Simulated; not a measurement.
Crystal: ZrPbO3.

```xyz
5
Lattice="4.2089 0.0000 0.0000 0.0000 4.2089 0.0000 0.0000 0.0000 4.2089" Properties=species:S:1:pos:R:3 pbc="T T T"
Pb    2.1045    2.1045    2.1045
Zr    0.0000    0.0000    0.0000
O     0.0000    2.1045    0.0000
O     0.0000    0.0000    2.1045
O     2.1045    0.0000    0.0000
```

The cell is a database's computed one.

Base run:

| Quantity | Value |
| --- | --- |
| Program | unnamed code |
| Functional | PBE |
| Potentials or basis | built-in PAW |
| Cutoff | 420 eV (not typed: the program's choice for these potentials) |
| k mesh | 6 × 6 × 6 |
| Occupations | gaussian, width 0.012 eV |
| Spin | no spin polarisation |

Its results: band gap on the k mesh 2.29 eV, indirect (least direct gap 2.43 eV); pressure -2.4 GPa.

**Question.** The run is repeated on the same cell with these changes: functional from PBE to r2SCAN; cutoff from 420 eV (not typed: the program's choice for these potentials) to 500 eV (not typed: the program's choice for these potentials); occupations from gaussian, width 0.012 eV to fermi-dirac, width 0.05 eV. What comes out?

**Answer.** Band gap on the k mesh 2.73 eV, indirect (least direct gap 2.86 eV); pressure -5.6 GPa.

Caveats: spin-orbit coupling is left out, which as a rule narrows the gap of such compounds by several tenths of an eV; the PAW data sets come from PBE, with cores solved anew for the run's functional, which leaves a small shift of forces and pressure (some runs).

Wall times with 5 atoms in the input: PBE single point, 1.6 s; r2SCAN band structure, 9.9 s. They ran on one thread of Intel Xeon at 2.3 GHz. Launch command: `dft run input.yaml --threads 1 --pin off --max-ram 3584MiB --backend cpu --events-out ev --progress --plain --runs-dir out`. The times give a sense of scale, and aren't a controlled comparison. The hosts were shared, so the times are rough. The program was a development build.
